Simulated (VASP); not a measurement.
# SiO₂: convergence, self-consistent run

SiO₂, P1 (no. 1), 36 atoms in the cell. PBE; PAW potentials Si, O (PBE set). VASP 6.6.1.

Wanted: energy within 2 meV/atom; forces within 0.01 eV/Å.

What the run is for: forces in a large cell; Accuracy asked: standard; Cell repeated: 2 × 2 × 1.

POSCAR:
```
SiO2
1.0
   10.1210444568      0.0000000000      0.0000000000
   -5.0605222284      8.7650816124      0.0000000000
    0.0000000000      0.0000000000      5.5413533100
Si O
12 24
Direct
    0.2461760000     -0.0049580000      0.0010580000
    0.2500030000      0.4956330000     -0.0001360000
    0.7492310000     -0.0023930000      0.0080840000
    0.7404780000      0.4876690000      0.0097060000
    0.2498950000      0.2488150000      0.6737340000
    0.2572410000      0.7504220000      0.6644010000
    0.7499110000      0.2500920000      0.6702740000
    0.7519830000      0.7498390000      0.6681700000
   -0.0063840000      0.2478410000      0.3382830000
    0.0061940000      0.7524090000      0.3324920000
    0.5019420000      0.2547090000      0.3366570000
    0.4976840000      0.7468110000      0.3355680000
    0.1074600000      0.3954260000      0.1736710000
    0.1082910000      0.9019940000      0.1635890000
    0.6073460000      0.3996010000      0.1761560000
[... 8 lines left out ...]
    0.7007420000      0.6006810000      0.8375180000
    0.3927300000      0.1006400000      0.1669000000
    0.3976000000      0.6108500000      0.1584190000
    0.8904590000      0.1009530000      0.1641610000
    0.8980710000      0.5987430000      0.1592540000
    0.3979370000      0.2938400000      0.5071250000
    0.3937360000      0.7859210000      0.5014640000
    0.8880360000      0.2836730000      0.4957610000
    0.8966460000      0.7941060000      0.5009600000
    0.2941820000      0.3960260000      0.8334550000
    0.2900970000      0.8942420000      0.8257510000
    0.7928060000      0.3920940000      0.8284430000
    0.7917280000      0.8972590000      0.8350050000
```

The series start from Plane-wave cutoff (eV): 460; Projection operators (LREAL): Auto, ROPT -0.00025; Precision mode (PREC): Normal; Parallel layout: defaults; Program: vasp_std; Electronic algorithm: ALGO=Normal; Bands a block (NSIM): NSIM=4. Each series keeps the choices made before it, and each single choice may use up half of a tolerance.

## Plane-wave cutoff (eV)

| Plane-wave cutoff (eV) | Energy less reference (meV/atom) | Forces, largest deviation (eV/Å) | SCF iterations | Time (s) |
|---|---|---|---|---|
| 360 | -31.4 | 0.025 | 15 | 9.3 |
| 400 | -13.6 | 0.011 | 16 | 12 |
| 460 | 1.3 | 0.015 | 16 | 11 |
| 520 | 3.9 | 0.015 | 16 | 17 |
| 640 (reference) | 0.0 | 0.000 | 16 | 15 |

Chosen: 640; the next looser run is off by more than half of the tolerance, so convergence isn't shown beyond this value.

## Projection operators (LREAL)

| Projection operators (LREAL) | Energy less reference (meV/atom) | Forces, largest deviation (eV/Å) | SCF iterations | Time (s) |
|---|---|---|---|---|
| Auto, ROPT -0.005 | -7.3 | 0.329 | 16 | 14 |
| Auto, ROPT -0.002 | -0.6 | 0.087 | 16 | 13 |
| Auto, ROPT -0.001 | -0.2 | 0.085 | 16 | 15 |
| Auto, ROPT -0.0005 | -0.2 | 0.039 | 16 | 14 |
| Auto, ROPT -0.00025 | -0.1 | 0.012 | 16 | 15 |
| Auto, ROPT -0.0001 | -0.2 | 0.004 | 16 | 15 |
| False (reference) | 0.0 | 0.000 | 16 | 21 |

Chosen: Auto, ROPT -0.0001, the loosest value from which every tighter one stays within half of the tolerance.

## Precision mode (PREC)

| Precision mode (PREC) | Energy less reference (meV/atom) | Forces, largest deviation (eV/Å) | SCF iterations | Time (s) |
|---|---|---|---|---|
| SingleN | -1.1 | 0.019 | 16 | 13 |
| Normal | 0.0 | 0.008 | 16 | 15 |
| Accurate (reference) | 0.0 | 0.000 | 16 | 30 |

Chosen: Accurate; the one before it in the list is off by more than half of the tolerance.

## Parallel layout

| Parallel layout | Energy less reference (meV/atom) | Forces, largest deviation (eV/Å) | SCF iterations | Time (s) |
|---|---|---|---|---|
| defaults | 0.0 | 0.000 | 16 | 30 |
| NCORE=2 | 0.0 | 0.000 | 16 | 29 |
| NCORE=4 | 0.0 | 0.000 | 16 | 26 |
| NCORE=8 | 0.0 | 0.000 | 16 | 23 |
| NPAR=2 | 0.0 | 0.000 | 16 | 31 |

Chosen: defaults; no other choice that stays within half of the tolerance saves 30 % of the time.

## Program

| Program | Energy less reference (meV/atom) | Forces, largest deviation (eV/Å) | SCF iterations | Time (s) |
|---|---|---|---|---|
| vasp_std | 0.0 | 0.000 | 16 | 30 |
| vasp_gam | 0.0 | 0.000 | 16 | 29 |

Chosen: vasp_std.

## Electronic algorithm

| Electronic algorithm | Energy less reference (meV/atom) | Forces, largest deviation (eV/Å) | SCF iterations | Time (s) |
|---|---|---|---|---|
| ALGO=Normal | 0.0 | 0.000 | 16 | 30 |
| ALGO=Fast | 0.0 | 0.001 | 18 | 35 |
| ALGO=VeryFast | 0.0 | 0.001 | 23 | 34 |
| ALGO=All ISEARCH=1 | 0.0 | 0.001 | 19 | 36 |

Chosen: ALGO=Normal.

## Bands a block (NSIM)

| Bands a block (NSIM) | Energy less reference (meV/atom) | Forces, largest deviation (eV/Å) | SCF iterations | Time (s) |
|---|---|---|---|---|
| NSIM=4 | 0.0 | 0.000 | 16 | 30 |
| NSIM=1 | 0.0 | 0.000 | 16 | 30 |
| NSIM=2 | 0.0 | 0.000 | 16 | 31 |
| NSIM=8 | 0.0 | 0.000 | 16 | 32 |
| NSIM=16 | 0.0 | 0.000 | 16 | 32 |

Chosen: NSIM=4.

## All choices together

| Input | Energy less reference (meV/atom) | Forces, largest deviation (eV/Å) | Time (s) |
|---|---|---|---|
| the program's defaults (naive) | -12.4 | 0.089 | 8.1 |
| chosen settings | -0.2 | 0.006 | 30 |
| reference settings throughout | 0.0 | 0.000 | 30 |

The chosen settings stay within the tolerance of the reference run, but the reference itself isn't shown to be converged in: Plane-wave cutoff (eV).

## The input

INCAR:
```
SYSTEM = SiO2
GGA      = PE             ! functional
ISMEAR   = 0              ! smearing method
SIGMA    = 0.03           ! smearing width, eV
LWAVE    = .False.        ! write WAVECAR
LCHARG   = .False.        ! write CHGCAR
ISIF     = 2              ! what is computed and relaxed
ISYM     = 0            
PREC     = Accurate       ! precision mode
LASPH    = .True.         ! aspherical terms in the spheres
LREAL    = Auto         
ALGO     = Normal         ! electronic algorithm
EDIFF    = 1E-6           ! SCF threshold, eV
NELM     = 120            ! most SCF steps
GGA_COMPAT= .False.      
ENCUT    = 640            ! plane-wave cutoff, eV
EFERMI   = MIDGAP       
ROPT     = -0.0001 -0.0001
NSIM     = 4             
```

KPOINTS:
```
k-points
0
Gamma
  1 1 1
```

Commands:
```
cat potpaw_PBE.64/Si/POTCAR potpaw_PBE.64/O/POTCAR > POTCAR
mpirun -np 8 vasp_std > vasp.out
```

Limits: Only the k mesh 1 × 1 × 1 was run, so its error is untested.

The chosen input took VASP 6.6.1 30 s on 8 cores (Intel Xeon Platinum 8259CL @ 2.50GHz (Skylake/Cascade Lake)), a shared host.

## An input that fails: Gamma-only program on a mesh of k points

VASP's message: You are using the Gamma-point-only version with more than one k-point or some other non-Gamma k-point.

k mesh: 1 × 1 × 1 becomes 2 × 2 × 2.

Changes against the starting input:
```
- NELM = 120
+ NELM = 55
- vasp_std
+ vasp_gam
(KPOINTS)
-k-points
+Automatic mesh
-  1 1 1
+  2 2 2
+  0 0 0
```
